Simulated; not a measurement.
TaNi3 under changes of volume

One of the cells (12.259 Å³/atom); the others are scaled copies at fixed shape and fractional positions:

```xyz
4
Lattice="-1.8135 1.8135 3.7275 1.8135 -1.8135 3.7275 1.8135 1.8135 -3.7275" Properties=species:S:1:pos:R:3 pbc="T T T"
Ta    0.0000    0.0000    0.0000
Ni    0.0000    0.0000    3.7275
Ni    1.8135    0.0000    1.8638
Ni    0.0000    1.8135    1.8638
```

* Program: an electronic-structure code
* Functional: LDA
* Potentials or basis: all-electron LAPW, scalar-relativistic
* Cutoff: 293 eV (chosen from the basis error)
* Basis error allowed: 0.002 eV/atom
* k mesh: 10 × 10 × 10
* Occupations: fermi-dirac, width 0.05 eV
* Spin: collinear spin, ferromagnetic start
* Starting moments: [0.0, 1.0, 1.0, 1.0] μB

| volume (Å³/atom) | energy over the lowest point (meV/atom) | pressure (GPa) |
| --- | --- | --- |
| 11.523 | 0.00 | 0.9 |
| 11.769 | 2.87 | -4.5 |
| 12.014 | 13.54 | -9.3 |
| 12.259 | ? | ? |
| 12.504 | 54.88 | -17.4 |
| 12.749 | 84.08 | -20.7 |
| 12.994 | 118.16 | -23.7 |

What does the run at 12.259 Å³/atom give?

Energy over the lowest point 31.13 meV/atom; pressure -13.6 GPa.

Worked out: A Birch-Murnaghan fit of order 3 (a polynomial in V^(-2/3)) to the other rows has its minimum at 11.56 Å³/atom with B0 = V·E''(V) = 265 GPa and B' = 4.6 at fixed shape and positions, which overstates the stiffness. It gives 31.13 meV/atom at 12.259 Å³/atom, against the run's 31.13, and -dE/dV = -13.6 GPa, against -13.6.

Energies are extrapolated to zero smearing.

Caveats: the starting moments weren't kept.

Run times: 7 timed runs behind this (LDA single point; inputs of 4 atoms) took 71 to 75 s of wall time each (median 74 s), on 4 threads of Arm Neoverse V2. Launch command: `dft run input.yaml --threads 4 --pin off --max-ram 12288MiB --backend cpu --events-out ev --progress --plain --runs-dir out`. The hosts were shared with other jobs. The program was a development build.
